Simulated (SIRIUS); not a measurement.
ZrS:

```
Zr S
1.0
     0.00000    2.62500    2.62500
     2.62500    0.00000    2.62500
     2.62500    2.62500    0.00000
Zr S
1 1
Direct
  0.00000 0.00000 0.00000
  0.50000 0.50000 0.50000
```

* Program: SIRIUS 7.10.0
* Task: single point
* Functional: PBEsol
* Potentials or basis: PseudoDojo 0.4.1 PBEsol standard (scalar relativistic)
* Cutoff: 915 eV
* Density cutoff: 3659 eV
* k mesh: 9 × 9 × 9
* Occupations: fermi-dirac, width 0.05 eV
* Spin: no spin polarisation

On this cell: pressure -6.4 GPa; largest force zero by symmetry; band gap on the k mesh none (metal or under the smearing width).

The same run follows on a disturbed copy (atoms moved at random, drawn with an rms of 0.05 Å):

```
Zr S
1.0
     0.00000    2.62500    2.62500
     2.62500    0.00000    2.62500
     2.62500    2.62500    0.00000
Zr S
1 1
Direct
  0.00583 0.01484 0.98519
  0.50220 0.49260 0.49429
```

Q: What does the disturbed cell give?

A: The energy (extrapolated to zero smearing) moves by +6.5 meV/atom; pressure -6.0 GPa; largest force 0.349 eV/Å; band gap on the k mesh none (metal or under the smearing width).

Forces in eV/Å, atoms in the order of the input:
```
Zr  -0.149  0.061 -0.310
S    0.149 -0.061  0.310
```

Stress tensor (GPa, compression positive):
```
-6.21  0.03 -0.13
 0.03 -6.43  0.05
-0.13  0.05 -5.41
```

Timing: of two timed runs behind this (PBEsol single point; inputs of 2 atoms), the shorter took 27 s of wall time and the longer 4.3 min, on one thread of Arm Neoverse V2. The hosts were shared with other jobs, which can slow a run.
